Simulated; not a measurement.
**Polymorphs of SbPt**

Method: DFT PBE, scalar-relativistic, plane waves, PAW. All cells share a 420 eV cutoff and Γ-centred k meshes spaced at most 0.3 Å⁻¹ (0.19 for metals, 2π included).

Temperature and zero-point effects are left out. The comparison covers the computed candidates alone. The k mesh leaves about 4 meV/atom of noise in metals. Spin–orbit coupling is left out. No run is spin-polarised.

```csv
#,started from,space group,atoms,V (Å³/atom),ΔE (meV/atom),gap on mesh (eV)
1,database cell,P6_3/mmc (No. 194),4,21.5,0,0.00
2,sites of a reported ScGa cell,Cmcm (No. 63),4,20.4,95,0.00
3,rock salt type,Fm-3m (No. 225),2,21.4,128,0.00
4,"wurtzite type, changed",P6_3/mmc (No. 194),4,25.4,205,0.00
5,zinc blende type,F-43m (No. 216),2,27.1,272,0.00
6,CuAu (L1_0) type,P4/mmm (No. 123),2,20.0,333,0.00
7,CoSn type,P6/mmm (No. 191),6,23.9,671,0.00
```

The lowest structure: Space group P6_3/mmc (No. 194), hexagonal, a = 4.227 Å, c = 5.547 Å. Around Sb lie 6 Pt at 2.81 Å; around Pt lie 2 Pt at 2.77 Å and 6 Sb at 2.81 Å. Its energy against the elements is -0.40 eV/atom. The zero of energy is the lowest elemental structures computed at the same level; no fitted shifts are applied.

```
Sb Pt
1.0
     4.22750    0.00000    0.00000
    -2.11375    3.66112    0.00000
     0.00000    0.00000    5.54731
Sb Pt
2 2
Cartesian
  0.0000 2.4407 1.3868
  2.1138 1.2204 4.1605
  0.0000 0.0000 0.0000
  0.0000 0.0000 2.7737
```

The second: Space group Cmcm (No. 63), orthorhombic, a = 3.881 Å, b = 10.771 Å, c = 3.907 Å. Sb is coordinated by 5 Pt at 2.74–2.80 Å; Pt has 5 Sb at 2.74–2.80 Å, 2 Pt at 2.89 Å and 2 Sb at 3.28 Å.

Which structure would take over first under pressure, if all were incompressible?

Number 2, Cmcm (No. 63), has the least ΔE/ΔV: 95 meV/atom over 21.46 − 20.41 Å³/atom, about 14 GPa. This crude estimate ignores compression.

Time and hardware: 13 of the runs behind this needed 4.2 s to 2.9 min of wall time each (median 45 s), on 1 to 4 threads of various AMD EPYC and Intel Xeon processors (where recorded). Launch command of the longest: `dft run input.yaml --threads 1 --pin off --max-ram 2560MiB --backend cpu --events-out ev --progress --plain --runs-dir out`. Some hosts were shared, so the times are rough. The program was a development build.
